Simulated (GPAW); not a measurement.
# SiC (Moissanite) (P6_3mc) in GPAW: further runs, part 2 of 3

GPAW 26.7.0. The steps go on from the part before.

### Step 4. Relaxation of cell and atoms, r2SCAN

The input, run.py:

```python
from ase import Atoms
from ase.filters import FrechetCellFilter
from ase.io import write
from ase.optimize import BFGS
from gpaw import GPAW, PW

atoms = Atoms(['Si', 'Si', 'C', 'C'],
              cell=[[3.076, 0.0, 0.0],
                    [-1.538, 2.663894142, 0.0],
                    [0.0, 0.0, 5.048]],
              scaled_positions=[[0.6666666667, 0.3333333333, 0.5],
                                [0.3333333333, 0.6666666667, 0.0],
                                [0.6666666667, 0.3333333333, 0.885],
                                [0.3333333333, 0.6666666667, 0.385]],
              pbc=True)

calc = GPAW(mode=PW(800),
            xc='MGGA_X_R2SCAN+MGGA_C_R2SCAN',
            kpts={'size': (7, 7, 4), 'gamma': True},
            occupations={'name': 'fermi-dirac', 'width': 0.05},
            nbands=18,
            convergence={'density': 1e-06, 'energy': 1e-06, 'eigenstates': 1e-10},
            maxiter=150,
            txt='gpaw.txt')
atoms.calc = calc
opt = BFGS(FrechetCellFilter(atoms), trajectory='relax.traj', logfile='-')
done = opt.run(fmax=0.02, steps=60)
calc.write('gs.gpw')
write('result.traj', atoms)
print('Converged:', done)
print('Cell:', atoms.cell.cellpar().round(4))
print('Volume:', round(atoms.get_volume(), 4))
print(atoms.get_scaled_positions().round(5))
```

Potentials or basis: GPAW PAW data sets (gpaw-data 1.2.1), pw.

Command:

```console
OMP_NUM_THREADS=1 python run.py
```

gpaw.txt:

```text
__  _  _
 | _ |_)|_||  |
 |__||  | ||/\| - 26.7.0

Input parameters:
  mode=PW(ecut=800.0),
  convergence={'density': 1e-06, 'energy': 1e-06, 'eigenstates': 1e-10},
  kpts=MonkhorstPack(size=(7, 7, 4), gamma=True),
  maxiter=150,
  nbands=18,
  occupations=Occupations(name='fermi-dirac', width=0.05),
  xc=XC(name='MGGA_X_R2SCAN+MGGA_C_R2SCAN')

Diagonalizing LCAO Hamiltonian
Converting LCAO to pw mode

           C

           Si
        C

        Si

Atoms  # Å, Bohr magnetons
|   | symbol |         x |        y |        z |    initial magnetic moments |
|---|--------|-----------|----------|----------|-----------------------------|
| 0 |     Si |  1.538000 | 0.887965 | 2.524000 | ( 0.0000,  0.0000,  0.0000) |
| 1 |     Si | -0.000000 | 1.775929 | 0.000000 | ( 0.0000,  0.0000,  0.0000) |
| 2 |      C |  1.538000 | 0.887965 | 4.467480 | ( 0.0000,  0.0000,  0.0000) |
| 3 |      C | -0.000000 | 1.775929 | 1.943480 | ( 0.0000,  0.0000,  0.0000) |

Unit cell  # Å
| periodic |         x |        y |        z |  lengths |     angles |
|----------|-----------|----------|----------|----------|------------|
|      yes |  3.076000 | 0.000000 | 0.000000 | 3.076000 |  90.000000 |
|      yes | -1.538000 | 2.663894 | 0.000000 | 3.076000 |  90.000000 |
|      yes |  0.000000 | 0.000000 | 5.048000 | 5.048000 | 120.000000 |

Number of symmetries: 6
Symmetry operations  # r_c * U_cc + t_c -> r_c
|   | kind |            matrix            |
|---|------|------------------------------|
| 0 |  σ   |  1, 1, 0,  0,-1, 0,  0, 0, 1 |
| 1 |  E   |  1, 0, 0,  0, 1, 0,  0, 0, 1 |
| 2 |  C3  |  0, 1, 0, -1,-1, 0,  0, 0, 1 |
| 3 |  σ   |  0,-1, 0, -1, 0, 0,  0, 0, 1 |
| 4 |  σ   | -1, 0, 0,  1, 1, 0,  0, 0, 1 |
| 5 |  C3  | -1,-1, 0,  1, 0, 0,  0, 0, 1 |
[... 218 lines left out ...]
Atoms  # Å, Bohr magnetons
|   | symbol |         x |        y |        z |    initial magnetic moments |
|---|--------|-----------|----------|----------|-----------------------------|
| 0 |     Si |  1.538990 | 0.888536 | 2.534122 | ( 0.0000,  0.0000,  0.0000) |
| 1 |     Si | -0.000000 | 1.777072 | 0.011015 | ( 0.0000,  0.0000,  0.0000) |
| 2 |      C |  1.538990 | 0.888536 | 4.454891 | ( 0.0000,  0.0000,  0.0000) |
| 3 |      C | -0.000000 | 1.777072 | 1.931782 | ( 0.0000,  0.0000,  0.0000) |

Unit cell  # Å
| periodic |         x |         y |         z |  lengths |     angles |
|----------|-----------|-----------|-----------|----------|------------|
|      yes |  3.077979 | -0.000000 | -0.000000 | 3.077979 |  90.000000 |
|      yes | -1.538990 |  2.665608 |  0.000000 | 3.077979 |  90.000000 |
|      yes | -0.000000 |  0.000000 |  5.046214 | 5.046214 | 120.000000 |

Number of symmetries: 6
Symmetry operations  # r_c * U_cc + t_c -> r_c
|   | kind |            matrix            |
|---|------|------------------------------|
| 0 |  σ   |  1, 1, 0,  0,-1, 0,  0, 0, 1 |
| 1 |  E   |  1, 0, 0,  0, 1, 0,  0, 0, 1 |
| 2 |  C3  |  0, 1, 0, -1,-1, 0,  0, 0, 1 |
| 3 |  σ   |  0,-1, 0, -1, 0, 0,  0, 0, 1 |
[... 227 lines left out ...]
| 0 |     Si |  1.540167 | 0.889216 | 2.546588 | ( 0.0000,  0.0000,  0.0000) |
| 1 |     Si | -0.000000 | 1.778432 | 0.023809 | ( 0.0000,  0.0000,  0.0000) |
| 2 |      C |  1.540167 | 0.889216 | 4.441542 | ( 0.0000,  0.0000,  0.0000) |
| 3 |      C | -0.000000 | 1.778432 | 1.918762 | ( 0.0000,  0.0000,  0.0000) |

Unit cell  # Å
| periodic |         x |        y |         z |  lengths |     angles |
|----------|-----------|----------|-----------|----------|------------|
|      yes |  3.080335 | 0.000000 | -0.000000 | 3.080335 |  90.000000 |
|      yes | -1.540167 | 2.667648 | -0.000000 | 3.080335 |  90.000000 |
|      yes |  0.000000 | 0.000000 |  5.045555 | 5.045555 | 120.000000 |

Number of symmetries: 6
Symmetry operations  # r_c * U_cc + t_c -> r_c
|   | kind |            matrix            |
|---|------|------------------------------|
| 0 |  σ   |  1, 1, 0,  0,-1, 0,  0, 0, 1 |
| 1 |  E   |  1, 0, 0,  0, 1, 0,  0, 0, 1 |
| 2 |  C3  |  0, 1, 0, -1,-1, 0,  0, 0, 1 |
| 3 |  σ   |  0,-1, 0, -1, 0, 0,  0, 0, 1 |
| 4 |  σ   | -1, 0, 0,  1, 1, 0,  0, 0, 1 |
| 5 |  C3  | -1,-1, 0,  1, 0, 0,  0, 0, 1 |
[... 221 lines left out ...]
Atoms  # Å, Bohr magnetons
|   | symbol |         x |        y |        z |    initial magnetic moments |
|---|--------|-----------|----------|----------|-----------------------------|
| 0 |     Si |  1.540144 | 0.889202 | 2.546168 | ( 0.0000,  0.0000,  0.0000) |
| 1 |     Si | -0.000000 | 1.778405 | 0.022640 | ( 0.0000,  0.0000,  0.0000) |
| 2 |      C |  1.540144 | 0.889202 | 4.444047 | ( 0.0000,  0.0000,  0.0000) |
| 3 |      C | -0.000000 | 1.778405 | 1.920517 | ( 0.0000,  0.0000,  0.0000) |

Unit cell  # Å
| periodic |         x |        y |         z |  lengths |     angles |
|----------|-----------|----------|-----------|----------|------------|
|      yes |  3.080288 | 0.000000 | -0.000000 | 3.080288 |  90.000000 |
|      yes | -1.540144 | 2.667607 |  0.000000 | 3.080288 |  90.000000 |
|      yes |  0.000000 | 0.000000 |  5.047056 | 5.047056 | 120.000000 |

Number of symmetries: 6
Symmetry operations  # r_c * U_cc + t_c -> r_c
|   | kind |            matrix            |
|---|------|------------------------------|
| 0 |  σ   |  1, 1, 0,  0,-1, 0,  0, 0, 1 |
| 1 |  E   |  1, 0, 0,  0, 1, 0,  0, 0, 1 |
| 2 |  C3  |  0, 1, 0, -1,-1, 0,  0, 0, 1 |
| 3 |  σ   |  0,-1, 0, -1, 0, 0,  0, 0, 1 |
| 4 |  σ   | -1, 0, 0,  1, 1, 0,  0, 0, 1 |
| 5 |  C3  | -1,-1, 0,  1, 0, 0,  0, 0, 1 |
[... 221 lines left out ...]
Atoms  # Å, Bohr magnetons
|   | symbol |         x |        y |        z |    initial magnetic moments |
|---|--------|-----------|----------|----------|-----------------------------|
| 0 |     Si |  1.540231 | 0.889253 | 2.546986 | ( 0.0000,  0.0000,  0.0000) |
| 1 |     Si | -0.000000 | 1.778506 | 0.022451 | ( 0.0000,  0.0000,  0.0000) |
| 2 |      C |  1.540231 | 0.889253 | 4.446034 | ( 0.0000,  0.0000,  0.0000) |
| 3 |      C | -0.000000 | 1.778506 | 1.921497 | ( 0.0000,  0.0000,  0.0000) |

Unit cell  # Å
| periodic |         x |         y |        z |  lengths |     angles |
|----------|-----------|-----------|----------|----------|------------|
|      yes |  3.080462 | -0.000000 | 0.000000 | 3.080462 |  90.000000 |
|      yes | -1.540231 |  2.667759 | 0.000000 | 3.080462 |  90.000000 |
|      yes |  0.000000 |  0.000000 | 5.049069 | 5.049069 | 120.000000 |

Number of symmetries: 6
Symmetry operations  # r_c * U_cc + t_c -> r_c
|   | kind |            matrix            |
|---|------|------------------------------|
| 0 |  σ   |  1, 1, 0,  0,-1, 0,  0, 0, 1 |
| 1 |  E   |  1, 0, 0,  0, 1, 0,  0, 0, 1 |
| 2 |  C3  |  0, 1, 0, -1,-1, 0,  0, 0, 1 |
| 3 |  σ   |  0,-1, 0, -1, 0, 0,  0, 0, 1 |
| 4 |  σ   | -1, 0, 0,  1, 1, 0,  0, 0, 1 |
| 5 |  C3  | -1,-1, 0,  1, 0, 0,  0, 0, 1 |
[... 221 lines left out ...]
Atoms  # Å, Bohr magnetons
|   | symbol |         x |        y |        z |    initial magnetic moments |
|---|--------|-----------|----------|----------|-----------------------------|
| 0 |     Si |  1.540508 | 0.889413 | 2.549937 | ( 0.0000,  0.0000,  0.0000) |
| 1 |     Si | -0.000000 | 1.778826 | 0.022650 | ( 0.0000,  0.0000,  0.0000) |
| 2 |      C |  1.540508 | 0.889413 | 4.450764 | ( 0.0000,  0.0000,  0.0000) |
| 3 |      C | -0.000000 | 1.778826 | 1.923474 | ( 0.0000,  0.0000,  0.0000) |

Unit cell  # Å
| periodic |         x |         y |         z |  lengths |     angles |
|----------|-----------|-----------|-----------|----------|------------|
|      yes |  3.081016 | -0.000000 | -0.000000 | 3.081016 |  90.000000 |
|      yes | -1.540508 |  2.668238 | -0.000000 | 3.081016 |  90.000000 |
|      yes |  0.000000 | -0.000000 |  5.054575 | 5.054575 | 120.000000 |

Number of symmetries: 6
Symmetry operations  # r_c * U_cc + t_c -> r_c
|   | kind |            matrix            |
|---|------|------------------------------|
| 0 |  σ   |  1, 1, 0,  0,-1, 0,  0, 0, 1 |
| 1 |  E   |  1, 0, 0,  0, 1, 0,  0, 0, 1 |
| 2 |  C3  |  0, 1, 0, -1,-1, 0,  0, 0, 1 |
| 3 |  σ   |  0,-1, 0, -1, 0, 0,  0, 0, 1 |
| 4 |  σ   | -1, 0, 0,  1, 1, 0,  0, 0, 1 |
| 5 |  C3  | -1,-1, 0,  1, 0, 0,  0, 0, 1 |
[... 191 lines left out ...]
Gap: 3.006 eV
Transition (v -> c):
  (s=0, k=0, n=7, [0.00, 0.00, 0.00]) -> (s=0, k=22, n=8, [0.43, 0.29, 0.00])
Direct/indirect transitions are different
Direct gap: 4.546 eV
Transition at: (s=0, k=19, n=7, [0.43, 0.00, 0.00])

Stress tensor  # eV/Ang^3
|        x |         y |         z |
|----------|-----------|-----------|
| 0.000107 |  0.000000 |  0.000000 |
| 0.000000 |  0.000107 | -0.000000 |
| 0.000000 | -0.000000 | -0.000782 |

Forces  # eV/Ang
|        x |        y |        z |
|----------|----------|----------|
| -0.00000 |  0.00000 |  0.01514 |  # Si   0
|  0.00000 |  0.00000 |  0.01513 |  # Si   1
| -0.00000 | -0.00000 | -0.01437 |  # C    2
|  0.00000 |  0.00000 | -0.01437 |  # C    3

# Writing to gs.gpw (mode='')
```

It took 11 min on 1 thread of Arm Neoverse V1, shared host; peak memory 0.48 GiB.

Results:

```yaml
Free_energy: -38.2598 eV
Relaxed_volume: 10.39 Å³/atom
Relaxed_cell: a = 3.081 Å, b = 3.081 Å, c = 5.055 Å, α = 90.00°, β = 90.00°, γ = 120.00°
Space_group_after_relaxing_to_0.05_Å: P6_3mc (No. 186)
Energy_gained_by_relaxing: 9.4 meV/atom
Ionic_steps: 6
Pressure_after_relaxing: 0.0 GPa
Largest_force_after_relaxing: 0.015 eV/Å
Band_gap_on_the_k_mesh: 3.01 eV, indirect (least direct gap 4.55 eV)
```

Forces in eV/Å, atoms in the order of the input:
```
Si   0.000  0.000  0.015
Si   0.000  0.000  0.015
C    0.000  0.000 -0.014
C    0.000  0.000 -0.014
```

The path:
| step | energy change (eV) | largest force (eV/Å) | pressure (GPa) | volume (Å³) |
| --- | --- | --- | --- | --- |
| 1 | 0.0000 | 0.7713 | 1.35 | 41.36 |
| 2 | -0.0271 | 0.4149 | 0.94 | 41.40 |
| 3 | -0.0372 | 0.0453 | 0.53 | 41.46 |
| 4 | -0.0374 | 0.0020 | 0.47 | 41.47 |
| 5 | -0.0375 | 0.0126 | 0.36 | 41.49 |
| 6 | -0.0377 | 0.0151 | 0.03 | 41.55 |

Final structure:
```
Si C
1.0
     3.08102    0.00000    0.00000
    -1.54051    2.66824    0.00000
     0.00000    0.00000    5.05457
Si C
2 2
Direct
  0.66667 0.33333 0.50448
  0.33333 0.66667 0.00448
  0.66667 0.33333 0.88054
  0.33333 0.66667 0.38054
```

Levels at points of the mesh, in eV from the valence-band top:
```
           k point  band 5  band 6  band 7  band 8  band 9  band 10  band 11  band 12
(0.00, 0.00, 0.00)   -1.39   -0.10    0.00    0.00    5.36     6.79     7.17     7.18
(0.00, 0.00, 0.50)   -0.75   -0.75   -0.75   -0.75    6.48     6.48     7.88     7.88
```

Caveat: the real-space grid changes only in steps as the cell moves; the PAW data sets were made with another functional, which shifts forces and pressure a little; an odd mesh through Γ misses points on the zone boundary, where band edges often lie. Zero-point motion and thermal expansion aren't in these numbers.

(Continued in part 3 of 3.)
